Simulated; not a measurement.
**Band structure of CsAu**

```
CELL_PARAMETERS angstrom
4.25800 0.00000 0.00000
0.00000 4.25800 0.00000
0.00000 0.00000 4.25800
ATOMIC_POSITIONS crystal
Cs 0.50000 0.50000 0.50000
Au 0.00000 0.00000 0.00000
```

Atom numbers follow the list: Cs1, Au2.

The cell is a measured one (Crystallography Open Database entry 1517937); the temperature and pressure of the measurement aren't taken into account, and nothing was relaxed.

No spin–orbit coupling, which matters for the heavy atoms here.

These are results of DFT, PBEsol, all-electron LAPW, scalar-relativistic, not measurements.

Settings: a Γ-centred 10×10×10 k mesh, Fermi–Dirac smearing of 0.05 eV, basis error target 0.5 meV/atom, no spin polarisation.

Points in fractions of the reciprocal vectors of this cell: Γ (0, 0, 0), X (0, 0.5, 0), M (0.5, 0.5, 0), R (0.5, 0.5, 0.5). The path joins them by straight lines in the order Γ–X–M–Γ–R–X–R–M; legs that retrace an earlier one aren't tabulated. Energies are in eV from the top of the valence band.

Q: Is there a gap, and where are the band edges?

A: 0.89 eV, indirect from R (0.5, 0.5, 0.5) to X (0, 0.5, 0).

Q: List the levels between -8 and 5.5 eV at the symmetry points.

A: 
Γ: -7.94 (×3), -3.07, -2.50 (×2), -2.09 (×3), 4.01 (×2)
X: -7.90 (×2), -2.40, -2.12, -2.06 (×2), -2.05, -0.89, 0.89, 3.98, 4.46 (×2)
M: -7.79, -2.59, -2.40, -2.25 (×2), -1.86, -1.15, 3.50 (×2), 4.44
R: -2.06 (×3), -1.85 (×2), 0.00, 1.53 (×3)

Kohn–Sham gaps of semilocal functionals usually fall short of measured ones.

Run time: the run behind this (2 atoms in its input) took 30 s of wall time on one thread of Arm Neoverse V2, with a peak memory of 0.38 GiB. Command: `dft run input.yaml --threads 1 --pin off --max-ram 3072MiB --backend cpu --events-out ev --progress --plain --runs-dir out`. The host was shared, so the time is rough. The program was a development build.
